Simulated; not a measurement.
# NbRu (Pm-3m): a series of runs

One crystal, NbRu, is run at these levels: LDA; tasks: single point, equation of state.

Everything below comes from runs of the program. Logs are shortened: lines on timing, memory, paths and dates and some standing lists are left out, and cuts for length are marked.

## (1) The crystal as given

It takes space group Pm-3m (No. 221, cubic). The conventional cell has a = 3.184 Å, b = 3.184 Å, c = 3.184 Å, α = 90.00°, β = 90.00°, γ = 90.00°. Around Ru (site symmetry m-3m) lie 8 Nb at 2.76 Å. Around Nb (site symmetry m-3m) lie 8 Ru at 2.76 Å.

## (2) Single point, LDA, 15.17 Å³/atom (volume scaled by 0.94)

The input, input.yaml:

```yaml
crystal:
  lattice:
    - [3.1190021702, 0.0, 0.0]
    - [0.0, 3.1190021702, 0.0]
    - [0.0, 0.0, 3.1190021702]
  atoms:
    - { symbol: Ru, position: [0.5, 0.5, 0.5] }
    - { symbol: Nb, position: [0.0, 0.0, 0.0] }
hamiltonian:
  xc: lda
  pseudopotentials: { kind: paw }
kpoints:
  mp_grid: { grid: [8, 8, 8] }
scf:
  occupations: { method: fermi_dirac, width: 0.05 }
output:
  forces: true
  stress: true
  eigenvalues: true
```

Potentials or basis: built-in PAW.

The run is started by

```
dft run input.yaml --threads 2 --pin off --max-ram 5632MiB --backend cpu --events-out ev --progress --plain --runs-dir out
```

The program printed:

```text
Warning: RAYON_NUM_THREADS=2 ignored (pool sized by the plan → 2); use --threads N
Engine: dft, x86_64-unknown-linux-gnu
Pseudopotentials: kind: paw
Pseudopotential: Ru, paw, valence charge 16, recommended cutoff 420 eV (normal), Ru.paw
Pseudopotential: Nb, paw, valence charge 13, recommended cutoff 420 eV (normal), Nb.paw
Functional definition: SPW92
  exchange = slater_x
  correlation = pw_c
Crystal: 2 atoms, lattice volume = 30.342 Å³
Basis set: ecut = 420 eV, 619 PW (Γ)
Bands: 19, of which v1, the nominal top of the filled ones, is band 15 counted from 1 (14 counted from 0)
Symmetry: 48 space group operations
Space group: Pm-3m (ITA 221), of the structure as read, at distance tolerance 3.1e-5 Å
k-points: 35 of 512
Non-local potential: Ru, projectors of the file, l = 0: 3, l = 1: 2, l = 2: 2, l = 3: 1
Non-local potential: Nb, projectors of the file, l = 0: 3, l = 1: 2, l = 2: 2, l = 3: 1
PAW form: soft (Blöchl's): semilocal exchange-correlation on the pseudo side does not see the compensation charge
PAW frozen core: Ru, regenerated for the run's functional, and the local potential with it (the file was generated under x = pbe(κ = 0.804, μ = 0.2195149727645171), c = pbe(β = 0.06672455060314922))
PAW frozen core: Nb, regenerated for the run's functional, and the local potential with it (the file was generated under x = pbe(κ = 0.804, μ = 0.2195149727645171), c = pbe(β = 0.06672455060314922))
PAW one-centre angular grid: Ru, 590 points (default); XC on 64 Gauss nodes
PAW one-centre angular grid: Nb, 590 points (default); XC on 64 Gauss nodes
Initial density: superposition of atomic densities (neutral atoms: chi_scale 0, normalization atom), corrected by the library's trained network
Initial wavefunctions: pseudopotential atomic-orbital guess
Functional: x = slater, c = lda
SCF iter   1: F=—  HF=-10201.164376 eV  |F-HF|=—  |Δ(HF+E_count)|=         —  Δρ=8.39e-3  dr2=1.77e-2  ethr=1.77e-3  ⟨swp⟩=5.1  Hψ=2842  notcnv=0
preconditioner: auto → none  [metal: Δε(μ)=0.022 eV  Ē_g=5.311 eV  σ=0.050 eV  W_gap=0.11  n_scr=6 (ndim 8)  ℏωp=24.3 eV  f_vac=0.000  D(μ)=3.59/eV (n_scr^D=56)  sad-step TF]
SCF iter   2: F=—  HF=-10201.163781 eV  |F-HF|=—  |Δ(HF+E_count)|=   5.95e-4  Δρ=4.82e-3  dr2=6.58e-3  ethr=6.09e-5  ⟨swp⟩=1.8  Hψ=1016  notcnv=0
SCF iter   3: F=—  HF=-10201.163165 eV  |F-HF|=—  |Δ(HF+E_count)|=   6.16e-4  Δρ=6.22e-4  dr2=1.19e-4  ethr=2.27e-5  ⟨swp⟩=1.0  Hψ=666  notcnv=0
SCF iter   4: F=—  HF=-10201.163146 eV  |F-HF|=—  |Δ(HF+E_count)|=   1.88e-5  Δρ=1.68e-4  dr2=4.12e-6  ethr=4.09e-7  ⟨swp⟩=2.3  Hψ=1111  notcnv=0
SCF iter   5: F=—  HF=-10201.163146 eV  |F-HF|=—  |Δ(HF+E_count)|=   7.06e-8  Δρ=1.75e-5  dr2=7.80e-8  ethr=1.42e-8  ⟨swp⟩=2.6  Hψ=1189  notcnv=0
SCF iter   6: F=-10201.163146 eV  HF=-10201.163146 eV  |F-HF|=1.12e-9  |Δ(HF+E_count)|=   1.13e-8  Δρ=2.38e-6  dr2=1.50e-9  ethr=2.69e-10  ⟨swp⟩=2.3  Hψ=2332  notcnv=0
SCF 1 converged in 6 iterations: F = -10201.163146 eV  dr2 = 1.50e-9
SCF converged after 6 iterations
Free energy (F): -10201.163146 eV
Harris-Foulkes:  -10201.163146 eV  (|F-HF|=1.12e-9)
Internal energy: -10201.134084 eV  (E = F + TS)
E sigma→0 (E₀):  -10201.148615 eV
Entropy (-TS):   -0.029062 eV (-14.531 meV/atom)
Fermi energy:    21.760681 eV
--- Per-component energies (eV) ---
  E_band       = -118.283859
  E_kinetic    = 913.741412
  E_local      = -2010.528259  (includes V_loc(G=0)·N_el)
  E_nonlocal   = 472.665112
  E_hartree    = 647.906357
  E_xc         = -365.433743
  E_vxc        = -453.435024  (∫ρ·V_xc dr)
  E_paw        = -6306.840471  (= ΣΔE_a)
  E_vpaw       = -336.540275  (= ΣTr[D̂ρ^β])
  E_aug_tail   = -0.000222  (compensation charges beyond the density's cutoff)
  E_ewald      = -3553.641650
  E_core_change = 0.997379  (= ΣΔE_core)
  E_smearing   = -0.029062  (= −TS)
  E_closure    = -0.000000  (closes the sum)
  Σ components = -10201.163146   (vs F -10201.163146, Δ=0.00e0)
--- Forces (eV/Å), atoms counted from 1 ---
  atom   1  Ru     0.00000000     0.00000000     0.00000000
  atom   2  Nb    -0.00000000     0.00000000    -0.00000000
  max |Σ_I F_I| component: 4.61e-29 eV/Å
--- Stress (GPa, compression-positive) ---
        0.247421       0.000000       0.000000
        0.000000       0.247421      -0.000000
        0.000000       0.000000       0.247421
  P = ⅓ Tr σ = 0.2474 GPa (2.474 kbar)
--- Band table (eV; the first three rows and the last of 35) ---
  k-point 0: bands = ["-51.2719", "-33.6073", "-21.3090", "-21.3090", "-21.3090", "-9.5289", "-9.5289", "-9.5289", "13.9418", "15.6125", "15.6125", "19.3032", "19.3032", "19.3032", "22.6246", "22.6246", "25.4366", "25.4366", "25.4366"]
  k-point 1: bands = ["-51.2704", "-33.6029", "-21.3246", "-21.3062", "-21.3062", "-9.6031", "-9.5284", "-9.5284", "14.2929", "15.7872", "15.9048", "19.2815", "19.2815", "19.4222", "22.2201", "22.7728", "24.5555", "24.5555", "25.1907"]
  k-point 2: bands = ["-51.2670", "-33.5922", "-21.3619", "-21.2992", "-21.2992", "-9.7789", "-9.5273", "-9.5273", "15.2476", "16.2970", "16.6422", "19.2689", "19.2689", "19.7495", "21.1991", "23.0876", "23.0876", "23.1078", "24.5707"]
  k-point 34: bands = ["-51.2442", "-33.4915", "-21.4074", "-21.4074", "-21.4074", "-9.9246", "-9.9246", "-9.9246", "18.1622", "18.1622", "18.1622", "18.6937", "18.6937", "18.6937", "21.5794", "21.5794", "25.3622", "25.3622", "29.0574"]
```

Run time: 1.6 s. Hardware: 2 threads of Intel Xeon at 2.50GHz (Skylake/Cascade Lake), shared host; peak memory 0.33 GiB.

Results:

```yaml
Free_energy: -10201.1631 eV
Pressure: 0.2 GPa
Band_gap_on_the_k_mesh: none (metal or under the smearing width)
```

Caveat: the PAW data sets come from PBE, with cores solved anew for the run's functional, which leaves a small shift of forces and pressure.

## (3) Single point, LDA, 15.49 Å³/atom (volume scaled by 0.96)

Changes to input.yaml since step 2:

```diff
@@ -2,5 +2,5 @@
   lattice:
-    - [3.1190021702, 0.0, 0.0]
-    - [0.0, 3.1190021702, 0.0]
-    - [0.0, 0.0, 3.1190021702]
+    - [3.1409676979, 0.0, 0.0]
+    - [0.0, 3.1409676979, 0.0]
+    - [0.0, 0.0, 3.1409676979]
   atoms:
```

Potentials or basis: built-in PAW.

The run is started by

```
dft run input.yaml --threads 2 --pin off --max-ram 5632MiB --backend cpu --events-out ev --progress --plain --runs-dir out
```

Wall time 1.7 s (2 threads of Intel Xeon at 2.50GHz (Skylake/Cascade Lake), shared host); peak memory 0.32 GiB.

It converged, with:

| Item | Value |
| --- | --- |
| Free energy | -10201.1531 eV |
| Pressure | -5.1 GPa |
| Band gap on the k mesh | none (metal or under the smearing width) |

Caveat: the PAW data sets come from PBE, with cores solved anew for the run's functional, which leaves a small shift of forces and pressure.

## (4) Single point, LDA, 15.82 Å³/atom (volume scaled by 0.98)

Changes to input.yaml since step 3:

```diff
@@ -2,5 +2,5 @@
   lattice:
-    - [3.1409676979, 0.0, 0.0]
-    - [0.0, 3.1409676979, 0.0]
-    - [0.0, 0.0, 3.1409676979]
+    - [3.1626302286, 0.0, 0.0]
+    - [0.0, 3.1626302286, 0.0]
+    - [0.0, 0.0, 3.1626302286]
   atoms:
@@ -19 +19,5 @@
   eigenvalues: true
+  write_density: true
+  write_potential: true
+  elf: true
+  volumetric_format: npy
```

The run is started by

```
dft run input.yaml --threads 2 --pin off --max-ram 5632MiB --backend cpu --events-out ev --progress --plain --runs-dir out
```

Wall time 2 s (2 threads of Intel Xeon at 2.50GHz (Skylake/Cascade Lake), shared host); peak memory 0.33 GiB.

Results (log left out):

- Free energy: -10201.1228 eV
- Pressure: -9.9 GPa
- Band gap on the k mesh: none (metal or under the smearing width)

Caveat: the PAW data sets come from PBE, with cores solved anew for the run's functional, which leaves a small shift of forces and pressure.

## (5) Single point, LDA, 16.14 Å³/atom

The input, input.yaml:

```yaml
crystal:
  lattice:
    - [3.184, 0.0, 0.0]
    - [0.0, 3.184, 0.0]
    - [0.0, 0.0, 3.184]
  atoms:
    - { symbol: Ru, position: [0.5, 0.5, 0.5] }
    - { symbol: Nb, position: [0.0, 0.0, 0.0] }
hamiltonian:
  xc: lda
  pseudopotentials: { kind: paw }
kpoints:
  mp_grid: { grid: [8, 8, 8] }
scf:
  occupations: { method: fermi_dirac, width: 0.05 }
output:
  forces: true
  stress: true
  eigenvalues: true
```

The run is started by

```
dft run input.yaml --threads 2 --pin off --max-ram 5632MiB --backend cpu --events-out ev --progress --plain --runs-dir out
```

It took 1.6 s on 2 threads of Intel Xeon at 2.50GHz (Skylake/Cascade Lake), shared host; peak memory 0.33 GiB.

The run converged. Its results:

```
Free energy            : -10201.0741 eV
Pressure               : -14.2 GPa
Band gap on the k mesh : none (metal or under the smearing width)
```

Caveat: the PAW data sets come from PBE, with cores solved anew for the run's functional, which leaves a small shift of forces and pressure.

## (6) Single point, LDA, 16.46 Å³/atom (volume scaled by 1.02)

Changes to input.yaml since step 5:

```diff
@@ -2,5 +2,5 @@
   lattice:
-    - [3.184, 0.0, 0.0]
-    - [0.0, 3.184, 0.0]
-    - [0.0, 0.0, 3.184]
+    - [3.2050867072, 0.0, 0.0]
+    - [0.0, 3.2050867072, 0.0]
+    - [0.0, 0.0, 3.2050867072]
   atoms:
@@ -19 +19,5 @@
   eigenvalues: true
+  write_density: true
+  write_potential: true
+  elf: true
+  volumetric_format: npy
```

Potentials or basis: built-in PAW.

The run is started by

```
dft run input.yaml --threads 2 --pin off --max-ram 5632MiB --backend cpu --events-out ev --progress --plain --runs-dir out
```

Run time: 2 s. Hardware: 2 threads of Intel Xeon at 2.50GHz (Skylake/Cascade Lake), shared host; peak memory 0.33 GiB.

The run converged. Its results:

| Item | Value |
| --- | --- |
| Free energy | -10201.0092 eV |
| Pressure | -18.0 GPa |
| Band gap on the k mesh | none (metal or under the smearing width) |

Caveat: the PAW data sets come from PBE, with cores solved anew for the run's functional, which leaves a small shift of forces and pressure.

## (7) Single point, LDA, 16.79 Å³/atom (volume scaled by 1.04)

The input, input.yaml:

```yaml
crystal:
  lattice:
    - [3.2258995418, 0.0, 0.0]
    - [0.0, 3.2258995418, 0.0]
    - [0.0, 0.0, 3.2258995418]
  atoms:
    - { symbol: Ru, position: [0.5, 0.5, 0.5] }
    - { symbol: Nb, position: [0.0, 0.0, 0.0] }
hamiltonian:
  xc: lda
  pseudopotentials: { kind: paw }
kpoints:
  mp_grid: { grid: [8, 8, 8] }
scf:
  occupations: { method: fermi_dirac, width: 0.05 }
output:
  forces: true
  stress: true
  eigenvalues: true
```

The run is started by

```
dft run input.yaml --threads 2 --pin off --max-ram 5632MiB --backend cpu --events-out ev --progress --plain --runs-dir out
```

Wall time 1.6 s (2 threads of Intel Xeon at 2.50GHz (Skylake/Cascade Lake), shared host); peak memory 0.33 GiB.

The run converged. Its results:

* Free energy: -10200.9298 eV
* Pressure: -21.4 GPa
* Band gap on the k mesh: none (metal or under the smearing width)

Caveat: the PAW data sets come from PBE, with cores solved anew for the run's functional, which leaves a small shift of forces and pressure.

## (8) Single point, LDA, 17.11 Å³/atom (volume scaled by 1.06)

Changes to input.yaml since step 7:

```diff
@@ -2,5 +2,5 @@
   lattice:
-    - [3.2258995418, 0.0, 0.0]
-    - [0.0, 3.2258995418, 0.0]
-    - [0.0, 0.0, 3.2258995418]
+    - [3.2464472266, 0.0, 0.0]
+    - [0.0, 3.2464472266, 0.0]
+    - [0.0, 0.0, 3.2464472266]
   atoms:
```

The run is started by

```
dft run input.yaml --threads 2 --pin off --max-ram 5632MiB --backend cpu --events-out ev --progress --plain --runs-dir out
```

It took 1.7 s on 2 threads of Intel Xeon at 2.50GHz (Skylake/Cascade Lake), shared host; peak memory 0.33 GiB.

Results (log left out):

| Property | Result |
| --- | --- |
| Free energy | -10200.8373 eV |
| Pressure | -24.4 GPa |
| Band gap on the k mesh | none (metal or under the smearing width) |

Caveat: the PAW data sets come from PBE, with cores solved anew for the run's functional, which leaves a small shift of forces and pressure.

## (9) Equation of state, LDA

Potentials or basis: built-in PAW.

This step only gathers the single runs of the series.

Results:

```
Equilibrium volume : 15.19 Å³/atom (rough: see the caveat)
Bulk modulus       : 265 GPa (rough)
```

Energy against volume, from the lowest point:
```
volume (Å³/atom)  energy (meV/atom)
          15.171               0.00
          15.494               5.00
          15.817              20.20
          16.139              44.51
          16.462              76.97
          16.785             116.70
          17.108             162.90
```

Caveat: the minimum lies near or beyond the end of the volumes run.
